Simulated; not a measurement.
SnS2 (Berndtite-2T): electron localisation function with PBE

Crystal: SnS2 (Berndtite-2T).

```
Sn S
1.0
     3.63900    0.00000    0.00000
    -1.81950    3.15147    0.00000
     0.00000    0.00000    5.86800
Sn S
1 2
Cartesian
  0.0000 0.0000 0.0000
  1.8195 1.0505 4.4010
  0.0000 2.1010 1.4670
```

| Item | Value |
| --- | --- |
| Program | unnamed code |
| Task | electron localisation function |
| Functional | PBE |
| Potentials or basis | built-in PAW |
| Cutoff | 420 eV (not typed: the program's choice for these potentials) |
| k mesh | 8 × 8 × 5 |
| Occupations | fixed |
| Spin | spin-orbit coupling, no magnetisation |

```
Pressure               : 4.3 GPa
Largest force          : 0.245 eV/Å
Band gap on the k mesh : 1.46 eV, indirect (least direct gap 1.95 eV)
```

Forces on the atoms (eV/Å):
```
Sn   0.000  0.000  0.000
S    0.000  0.000 -0.245
S    0.000  0.000  0.245
```

Stress tensor (GPa, compression positive):
```
4.39 0.00 0.00
0.00 4.39 0.00
0.00 0.00 4.01
```

Levels at points of the mesh, in eV from the valence-band top:
| k point | band 23 | band 24 | band 25 | band 26 | band 27 | band 28 | band 29 | band 30 |
| --- | --- | --- | --- | --- | --- | --- | --- | --- |
| (0.00, 0.00, 0.00) | -0.36 | -0.36 | 0.00 | 0.00 | 1.97 | 1.97 | 3.61 | 3.61 |
| (0.00, -0.50, 0.00) | -1.06 | -1.06 | -0.31 | -0.31 | 1.72 | 1.72 | 4.45 | 4.45 |

It took 9.3 s on 2 threads of Arm Neoverse V2 (shared host), peak memory 0.52 GiB.

Caveat: odd divisions of the mesh miss points on the zone boundary, where band edges often lie, so the gap on the mesh can be too wide; this functional lacks dispersion, which binds the layers, so the pressure and a relaxed spacing across them are unreliable. A k mesh can miss the band edges.
